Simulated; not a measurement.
## Ti3O5 — Ti-47 nuclear quadrupole resonance

Cell: a measured structure from the Crystallography Open Database (COD), taken as it stands.

Space group C2/c (No. 15); a = 10.1150, b = 5.0739, c = 7.1817 Å, β = 112.03°.

| site | Wyckoff | site symmetry | x | y | z |
| --- | --- | --- | --- | --- | --- |
| Ti1 | 8f | 1 | 0.8714 | 0.0126 | 0.2814 |
| Ti5 | 4b | -1 | 0.5000 | 0.0000 | 0.0000 |
| O7 | 8f | 1 | 0.6890 | 0.1646 | 0.1542 |
| O11 | 8f | 1 | 0.5810 | 0.6565 | 0.9433 |
| O15 | 4e | 2 | 0.5000 | 0.1877 | 0.7500 |

One atom of each set is listed; the run and its k-mesh use a cell of 16 atoms with edges of 5.66, 5.66, 7.18 Å.

The numbers come from a DFT calculation (PBE, plane waves and PAW (field gradients read without the response of the frozen cores, which leaves them typically 4 to 6 % off), scalar-relativistic, 420 eV cutoff, Γ-centred 8×8×5 k-points, Fermi–Dirac smearing 0.05 eV).

Ti-47: I = 5/2, Q = 302.0 mb (year-2017 value). Static lattice, zero field.

Question: Predict the zero-field Ti-47 lines of each site.

Answer: For I = 5/2 and η = 0 the lines are 3|C_Q|/20 and twice that; η pulls their ratio below 2. At large η the states mix, and weaker lines appear at sums of the main ones; lines under 5 % of the strongest are left out.

```csv
site,atoms,V_zz (10²¹ V/m²),C_Q (MHz),η,line frequencies (MHz)
Ti1,4,-2.25,-16.4,0.79,"3.77, 4.50, 8.27"
Ti5,2,1.43,10.4,0.99,"2.74, 2.76, 5.50"
```

Question: And for 49Ti (I = 7/2, Q = 247.0 mb) on Ti1?

Answer: C_Q scales with Q to -13.4 MHz, with lines at 1.75, 2.16, 2.69, 3.91 MHz.

The run finds no gap above 0.1 eV (a metal, or nearly one), so the gradients can move by 10 % or more with the k-mesh. Semilocal functionals can leave a metal where correlation in the d or f shell opens a gap in the real compound, and that would change the values at and beside Ti.

The run behind this (16 atoms in its input) needed 84 s of wall time on one thread of Intel Xeon Platinum 8375C (Ice Lake), with a peak memory of 1.1 GiB. The command was `dft run input.yaml --threads 1 --pin off --max-ram 3072MiB --backend cpu --events-out ev --progress --plain --runs-dir out`. The host was shared with other jobs. The program was a development build.
